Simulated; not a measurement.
# NaHg2 under changes of volume

One of the cells (23.585 Å³/atom); the others are scaled copies at fixed shape and fractional positions:

```
Hg Na
1.0
     5.02900    0.00000    0.00000
    -2.51450    4.35524    0.00000
     0.00000    0.00000    3.23040
Hg Na
2 1
Direct
  0.66667 0.33333 0.50000
  0.33333 0.66667 0.50000
  0.00000 0.00000 0.00000
```

| Quantity | Value |
| --- | --- |
| Program | unnamed code |
| Functional | PBE |
| Potentials or basis | built-in PAW |
| Cutoff | 420 eV (not typed: the program's choice for these potentials) |
| k mesh | 6 × 6 × 8 |
| Occupations | fermi-dirac, width 0.05 eV |
| Spin | no spin polarisation |

| volume (Å³/atom) | energy over the lowest point (meV/atom) | pressure (GPa) |
| --- | --- | --- |
| 22.170 | ? | ? |
| 22.641 | 34.44 | 4.4 |
| 23.113 | 23.15 | 3.4 |
| 23.585 | 14.44 | 2.6 |
| 24.056 | 7.91 | 1.9 |
| 24.528 | 3.21 | 1.3 |
| 25.000 | 0.00 | 0.8 |

Task: What does the run at 22.170 Å³/atom give?

Result: Energy over the lowest point 48.79 meV/atom; pressure 5.5 GPa.

Worked out: A Birch-Murnaghan fit of order 3 (a polynomial in V^(-2/3)) to the other rows has no minimum within the range. It gives 48.76 meV/atom at 22.170 Å³/atom, against the run's 48.79, and -dE/dV = 5.5 GPa, against 5.5.

Energies are extrapolated to zero smearing.

Run times: 7 timed runs behind this (PBE single point; inputs of 3 atoms) needed 2.2 to 3.2 s of wall time each (median 2.9 s), on 2 threads of Intel Xeon at 2.7 GHz. Launch command: `dft run input.yaml --threads 2 --pin off --max-ram 5120MiB --backend cpu --events-out ev --progress --plain --runs-dir out`. The hosts were shared with other jobs. The program was a development build.
